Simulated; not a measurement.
**Energy ranking of MgI2 structures**

The calculation used DFT PBE, scalar-relativistic, plane waves, PAW. All cells share a 420 eV cutoff and Γ-centred k meshes spaced at most 0.3 Å⁻¹ (0.19 for metals, 2π included).

All energies are static (0 K, no zero-point motion). The comparison covers the computed candidates alone. No dispersion correction is applied, so the spacing between layers, chains or molecules is poorly fixed, and with it the volume and density (MgI2 P-3m1, MgI2 R-3m, MgI2 R3m, MgI2 P4/nmm, MgI2 I4/mmm). Spin–orbit coupling is left out. No run is spin-polarised.

```csv
#,started from,space group,atoms,V (Å³/atom),ΔE (meV/atom),gap on mesh (eV)
1,database cell,P-3m1 (No. 164),3,40.2,0,3.63
2,cadmium chloride type,R-3m (No. 166),3,40.2,0,3.54
3,3R molybdenite type,R3m (No. 160),3,39.4,159,2.80
4,"Cu2Sb type, changed",P4/nmm (No. 129),6,36.1,277,0.45
5,"MoSi2 (C11b) type, changed",I4/mmm (No. 139),3,37.1,453,0.36
```

The first two are tied within the noise. The first: Space group P-3m1 (No. 164), trigonal, a = 4.208 Å, c = 7.874 Å. Mg is coordinated by 6 I at 2.95 Å; I has 3 Mg at 2.95 Å. Its energy against the elements is -1.053 eV/atom. The zero of energy is the lowest elemental structures computed at the same level; no fitted shifts are applied.

```
Mg I
1.0
     4.20763    0.00000    0.00000
    -2.10382    3.64392    0.00000
     0.00000    0.00000    7.87390
Mg I
1 2
Direct
  0.00000 0.00000 0.00000
  0.33333 0.66667 0.78755
  0.66667 0.33333 0.21245
```

The second: Space group R-3m (No. 166), trigonal, a = 4.208 Å, c = 23.612 Å. Around Mg lie 6 I at 2.95 Å; I has 3 Mg at 2.95 Å.

Run times: 9 of the runs behind this (inputs of 2 to 6 atoms) took 5.3 s to 6.9 min of wall time each (median 13 s), on 1 to 4 threads of Arm Neoverse V1 or Intel Xeon 6975P-C (Granite Rapids), where recorded. Launch command of the longest: `dft run input.yaml --threads 1 --pin off --max-ram 2560MiB --backend cpu --events-out ev --progress --plain --runs-dir out`. Some hosts were shared, so the times are rough. The program was a development build.
